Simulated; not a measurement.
Bands of CaP2Pd2

```
CELL_PARAMETERS angstrom
-2.07773 2.07773 4.83534
2.07773 -2.07773 4.83534
2.07773 2.07773 -4.83534
ATOMIC_POSITIONS crystal
Ca 0.00000 0.00000 0.00000
P 0.61190 0.61190 0.00000
P 0.38810 0.38810 0.00000
Pd 0.75000 0.25000 0.50000
Pd 0.25000 0.75000 0.50000
```

Atoms are numbered in the order listed.

Structure from Materials Project entry mp-6926 (possibly hypothetical), not relaxed further.

Spin polarisation is left out, and whether a magnetic state lies lower isn't shown here.

All numbers below come from DFT, r2SCAN, all-electron LAPW, scalar-relativistic.

The runs use a Γ-centred 10×10×10 k mesh, Fermi–Dirac smearing of 0.03 eV, basis error target 1 meV/atom, no spin polarisation.

Points in fractions of the reciprocal vectors of this cell: Γ (0, 0, 0), X (0, 0, 0.5), P (0.25, 0.25, 0.25), N (0, 0.5, 0), M (0.5, 0.5, -0.5), S (0.296, 0.704, -0.296), S0 (-0.296, 0.296, 0.296). The path joins them by straight lines in the order Γ–X–P–N–Γ–M–S–S0–Γ; legs that retrace an earlier one aren't tabulated. Energies are in eV from the Fermi level.

Task: Is there a gap?

Result: none: bands cross the Fermi level, a metal.

Task: List the levels between -20 and 4.5 eV at the symmetry points.

Result: 
Γ: -14.14, -10.43, -7.57, -5.95 (×2), -5.01, -4.09, -3.80 (×2), -3.25, -2.95, -2.38, -1.44 (×2), -1.36, -0.21 (×2), 0.72, 2.60, 3.72, 4.10
X: -13.42, -10.25, -6.75, -6.10, -5.58, -5.21, -4.27, -4.23, -3.86, -3.75, -3.53, -2.86, -2.85, -2.82, -1.41, -1.18, -0.64, 2.03, 4.07, 4.36
P: -13.42, -10.25, -6.51 (×2), -5.58, -4.72 (×2), -3.94, -3.93 (×2), -3.42, -2.85 (×2), -2.33 (×2), -0.75 (×2), 1.73, 4.25
N: -13.50, -10.68, -6.43, -6.39, -5.63, -4.86, -4.73, -4.21, -3.73, -3.65, -3.60, -3.49, -3.32, -2.07, -1.12, 0.35, 1.61, 1.83, 3.24, 3.39, 3.71
M: -13.65, -11.54, -7.06, -5.50 (×2), -4.98, -4.67 (×2), -4.51, -3.49, -2.37, -1.98 (×2), -1.36, -1.16, 1.65, 1.94, 2.73, 2.74 (×2), 3.40, 4.26
S: -13.46, -10.86, -6.55, -6.07, -5.43, -5.09, -5.07, -4.09, -4.03, -3.76, -3.35, -3.34, -3.25, -1.15, -1.04, -0.39, 1.90, 2.97, 3.07, 3.12, 3.78, 4.23, 4.44
S0: -13.46, -10.86, -6.55, -6.07, -5.43, -5.09, -5.07, -4.09, -4.03, -3.76, -3.35, -3.34, -3.25, -1.15, -1.04, -0.39, 1.90, 2.97, 3.07, 3.12, 3.78, 4.23, 4.44

The run behind this (5 atoms in its input) took 2 min of wall time on 2 threads of Arm Neoverse V2. Command: `dft run input.yaml --threads 2 --pin off --max-ram 6144MiB --backend cpu --events-out ev --progress --plain --runs-dir out`. The host was shared, and the program was a development build.
